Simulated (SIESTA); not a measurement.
The system is CuO.

```
Cu O
1.0
     4.16094    0.00000    0.00000
     0.00000    4.16094    0.00000
     0.00000    0.00000    3.88764
Cu O
3 3
Direct
  0.97755 0.98817 0.96033
  0.03967 0.52611 0.51817
  0.48116 0.99342 0.50592
  0.01104 0.50282 0.97548
  0.46136 0.98875 0.98674
  0.02922 0.00073 0.55336
```

The cell comes from a database or a generator and needn't be the stable form of this composition.

Base run:

```yaml
Program: SIESTA 5.4.2
Functional: vdW-DF-C09
Potentials_or_basis: PseudoDojo 0.4 standard (PBE files)
Basis: DZP (energy shift 0.003 Ry; two zetas on semicore shells)
Grid_cutoff: 800 Ry
Energy_shift: 0.003 Ry
k_mesh: 7 × 7 × 7
Occupations: fermi-dirac, width 0.05 eV
Spin: no spin polarisation
```

Its results: band gap on the k mesh none (metal or under the smearing width); pressure 12.5 GPa; largest force 10.464 eV/Å.

The run is repeated on the same cell with these changes: functional from vdW-DF-C09 to optB88-vdW. What comes out?

Band gap on the k mesh none (metal or under the smearing width); pressure 18.0 GPa; largest force 10.752 eV/Å.

Caveats: short orbitals over semicore shells can move pressures by several GPa; the potentials were made for another functional, which shifts forces and pressure; the basis of atomic orbitals isn't converged, which shifts pressures, moduli and gaps; an odd number of electrons without spin polarisation forces a metal; a magnetic or distorted state may lie lower; the run has no spin polarisation; semilocal functionals often make such compounds metallic where correlation or magnetic order opens a gap, which also shifts bond lengths.

Wall times with 6 atoms in the input: optB88-vdW single point, 2.6 min; vdW-DF-C09 single point, 2.8 min. They ran on one thread of Arm Neoverse V1. The times give a sense of scale, and aren't a controlled comparison. The hosts were shared with other jobs.
